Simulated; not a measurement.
## LDA, PBE, PBEsol and r²SCAN on MnRh

```
Mn Rh
1.0
     2.77893    0.00000    0.00000
     0.00000    2.77893    0.00000
     0.00000    0.00000    3.56000
Mn Rh
1 1
Cartesian
  0.0000 0.0000 0.0000
  1.3895 1.3895 1.7800
```

Atoms are numbered in the order listed.

The geometry is COD entry 1538826, unchecked; take it as a test cell.

The magnetic state is the one reached from the start moments; no search over orders was made, so it needn't be the ground state.

One fixed cell is solved with several functionals by LAPW (all electrons), scalar-relativistically. A positive pressure means that the functional wants a larger cell.

The runs use a Γ-centred 12×12×9 k mesh, Fermi–Dirac smearing of 0.05 eV, basis error target 0.5 meV/atom, spin-polarised from start moments Mn1 4 μB.

| setting | P (GPa) | spin moment on Mn1 (μB) | lowest spin-up level at Γ above −25 eV, from the valence-band top or, without a gap, the Fermi level (eV) |
| --- | --- | --- | --- |
| PBE | ? | 3.31 | -8.01 |
| LDA | -16.48 | 3.07 | -8.01 |
| PBEsol | -8.19 | 3.28 | -8.07 |
| r²SCAN | ? | 3.82 | -8.30 |

**Question.** Give the missing entry: row "PBE", column "P (GPa)".

**Answer.** 0.68.

**Question.** Give the missing entry: row "r²SCAN", column "P (GPa)".

**Answer.** 3.18.

Run times: 4 timed runs behind this (inputs of 2 atoms) took 50 s to 2.1 min of wall time each, on one thread (processor not recorded). The program was a development build.
